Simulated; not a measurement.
(111) slab cut from the bulk of Li$_{3}$Hg, 15 Å of vacuum:

```xyz
12
Lattice="4.6265 0.0000 0.0000 -2.3132 4.0067 0.0000 0.0000 0.0000 25.3881" Properties=species:S:1:pos:R:3 pbc="T T T"
Li    0.0000    2.6711    7.5000
Li    0.0000    0.0000    8.4444
Hg    2.3132    1.3356    9.3888
Li    0.0000    2.6711   10.3331
Li    0.0000    0.0000   11.2775
Li    2.3132    1.3356   12.2219
Hg    0.0000    2.6711   13.1663
Li    0.0000    0.0000   14.1106
Li    2.3132    1.3356   15.0550
Li    0.0000    2.6711   15.9994
Hg    0.0000    0.0000   16.9438
Li    2.3132    1.3356   17.8881
```

Method: DFT PBE, scalar-relativistic, plane waves, PAW. Settings: cutoff 420 eV, Γ-centred mesh 9×9×1 on the computed 12-atom cell, Gaussian smearing of 0.10 eV; no spin polarisation. The cell repeats along c with a dipole correction in the vacuum.

This base run converges in 8 iterations with a largest force of 0.255 eV/Å and a work function of 2.92 eV on the top face.

Settings are then changed, some of them on purpose to poor values; changes count from the base run, and γ keeps the base's bulk energy.

(1) What happens with no preconditioner, β = 0.7?

(2) What happens with at most 5 SCF iterations?

(3) What happens with functional PBEsol?

(4) What happens with occupations fermi-dirac 0.025 eV?

(5) What happens with cutoff 360 eV?

Settings at which electrons spill into the vacuum are left out.

Spin-orbit coupling is left out, which matters for the bands of heavy elements.

Answers

(1) It converges in 15 iterations; ΔE at zero smearing (meV/atom) 0.0, Δγ (J/m²) 0.000, Δφ top (eV) 0.00, largest force (eV/Å) 0.255.

(2) It doesn't converge (5 iterations).

(3) It converges in 8 iterations; Δφ top (eV) +0.05, largest force (eV/Å) 0.368.

(4) It converges in 8 iterations; ΔE at zero smearing (meV/atom) -0.1, Δγ (J/m²) 0.000, Δφ top (eV) +0.02, largest force (eV/Å) 0.265.

(5) It converges in 8 iterations; ΔE at zero smearing (meV/atom) +0.8, Δφ top (eV) 0.00, largest force (eV/Å) 0.255.

Timing: 9 timed runs behind this (inputs of 4 to 20 atoms; 1 unconverged or failed) lasted 7.3 to 78 s of wall time each (median 23 s), on 2 threads of AMD EPYC 7R43 (Zen 3). Among them: PBE cell relaxation (4 atoms), 7.3 s; PBEsol single point (12 atoms), 19 s; PBE single point (6 runs, 12 to 20 atoms), 16 to 78 s each. Launch command: `dft run input.yaml --threads 2 --pin off --max-ram 5632MiB --backend cpu --events-out ev --progress --plain --runs-dir out`. Each time covers all that its run computed. The hosts were shared with other jobs. The program was a development build.
